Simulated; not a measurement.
Free-standing chains of the atoms of CdO, named by their start (strip: triangular double chain, ladder: square double chain); atoms and period are relaxed, and energies count from relaxed bulk CdO (Fm-3m, 13.55 Å³/atom, gap on the mesh 0.00 eV).

Level of theory: DFT PBE, scalar-relativistic, plane waves, PAW.

Settings: cutoff 420 eV, Γ-centred mesh 1×1×15 on the computed 4-atom cell, Gaussian smearing of 0.05 eV; collinear spin from starting moments 0.5 0.5 0.5 0.5 μB.

Start (ladder chain):

```xyz
4
Lattice="11.3000 0.0000 0.0000 0.0000 9.3000 0.0000 0.0000 0.0000 4.2909" Properties=species:S:1:pos:R:3 pbc="T T T"
Cd    4.5236    4.6500    0.0000
O     4.5236    4.6500    2.1455
O     6.7764    4.6500    0.0000
Cd    6.7764    4.6500    2.1455
```

**Question.** Give the relaxed structure and its energy.

**Answer.** The free energy falls by 61 meV/atom.

```
excess energy (eV per host atom)                      : 0.523
period (Å)                                            : 4.034
gap on the mesh (eV)                                  : 1.49
highest filled level or Fermi level under vacuum (eV) : 5.17
size of the moment (μB per cell)                      : 0.00
```

Relaxed structure:
```
CELL_PARAMETERS angstrom
11.30000 0.00000 0.00000
0.00000 9.30000 0.00000
0.00000 0.00000 4.03407
ATOMIC_POSITIONS crystal
Cd 0.39087 0.50000 0.00000
O 0.39848 0.50000 0.50000
O 0.60152 0.50000 0.00000
Cd 0.60913 0.50000 0.50000
```

An odd mesh misses points on the zone edge, so a gap read on it can be too wide.

Each run keeps its start's symmetry and one magnetic start, so lower states can exist.

The run took 60 s on 2 threads of Intel(R) Xeon(R) Platinum 8488C (Sapphire Rapids), on a shared host, peak memory 0.8 GiB.